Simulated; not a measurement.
Ni:

```
CELL_PARAMETERS angstrom
0.00000 1.73757 1.73757
1.73757 0.00000 1.73757
1.73757 1.73757 0.00000
ATOMIC_POSITIONS crystal
Ni 0.00000 0.00000 0.00000
```

```yaml
Program: an electronic-structure code
Task: relaxation of cell and atoms
Functional: HF
Potentials_or_basis: built-in PAW
Cutoff: "420 eV (not typed: the program's choice for these potentials)"
k_mesh: 7 × 7 × 7
Occupations: fermi-dirac, width 0.05 eV
Spin: collinear spin, ferromagnetic start
Starting_moments: "[1.0] μB"
```

At the start: volume 10.49 Å³/atom.

**Question.** How do energy, volume and symmetry change on relaxing?

**Answer.** It ends after 10 steps and the volume is 12.73 Å³/atom (+21.4 %); space group Fm-3m (No. 225, to 0.05 Å); moment 0.99 μB per cell.

The path:
```
step  energy change (eV)  largest force (eV/Å)  volume (Å³)
   1              0.0000                0.0000        10.49
   2             -0.1219                0.0000        11.32
   3             -0.1804                0.0000        12.44
   4             -0.1808                0.0000        12.86
   5             -0.1795                0.0000        12.96
   6             -0.2125                0.0000        12.96
   7             -0.2182                0.0000        12.72
   8             -0.2131                0.0000        12.72
   9             -0.2130                0.0000        12.73
  10             -0.2137                0.0000        12.73
```

Final structure:
```
Ni
1.0
     0.00000    1.85344    1.85344
     1.85344    0.00000    1.85344
     1.85344    1.85344    0.00000
Ni
1
Direct
  0.00000 0.00000 0.00000
```

Caveat: the k mesh is coarse (spacing up to 0.45 Å⁻¹), so the values aren't converged, least of all with exact exchange; the magnetic or orbital state may not be the lowest; the volume moved by over 15 %; the plane-wave basis is chosen anew once the cell has moved, so the energies of steps on either side of that aren't comparable; the pressure holds a Pulay correction of +2.9 GPa for the finite cutoff; the PAW data sets come from PBE, with cores solved anew for the run's functional, which leaves a small shift of forces and pressure.

The HF cell relaxation behind this needed 3 min (wall time) on 2 threads of Intel Xeon Platinum 8375C (Ice Lake), with a peak memory of 0.67 GiB. Command: `dft run input.yaml --threads 2 --pin off --max-ram 5632MiB --backend cpu --events-out ev --progress --plain --runs-dir out`. The host was shared, and the program was a development build.
